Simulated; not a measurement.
## RbCo₂Se₂: which magnetic state is lowest?

The calculation used DFT PBE, scalar-relativistic, plane waves, PAW.

```cif
data_structure
_symmetry_space_group_name_H-M 'P 1'
_symmetry_Int_Tables_number 1
_cell_length_a 7.5059
_cell_length_b 7.5059
_cell_length_c 7.5059
_cell_angle_alpha 149.747
_cell_angle_beta 149.747
_cell_angle_gamma 43.314
_cell_volume 107.06
loop_
_atom_site_label
_atom_site_type_symbol
_atom_site_fract_x
_atom_site_fract_y
_atom_site_fract_z
_atom_site_occupancy
Rb1 Rb 0.00000 0.00000 0.00000 1
Co1 Co 0.75000 0.25000 0.50000 1
Co2 Co 0.25000 0.75000 0.50000 1
Se1 Se 0.34408 0.34408 0.00000 1
Se2 Se 0.65592 0.65592 0.00000 1
```

The plane-wave cutoff is 420 eV. The Γ-centred k-mesh is 12×12×12. The occupation rule is Gaussian smearing, 0.1 eV, the list of starting moments (μB, in atom order) is 0 3 3 0 0 and the check for lower electronic states after the SCF is off.

Each order was relaxed in cell and atoms. Site moments are spin moments in atom-centred spheres that scale with the neighbour distance. The states are those that the runs reached from these starts; a lower one can exist. No antiferromagnetic start is among these.

Question: Starts tried: no spin; ferromagnetic. Which state comes out lowest, and what are the moments?

Answer: The lowest state is ferromagnetic, reached from the start “ferromagnetic”, with site moments (μB) Co +0.93 (×2).

```
        start ends energy above lowest (meV/atom) site moments (μB) gap on mesh (eV) volume (Å³/atom)
      no spin non-magnetic                            29.7     none over 0.05             metal             20.73
ferromagnetic ferromagnetic                            0.00      Co +0.93 (×2) metal             21.23
```

Cost: 2 runs of about 9 core-minutes in all, on Intel Xeon Platinum 8488C (Sapphire Rapids) (shared hosts).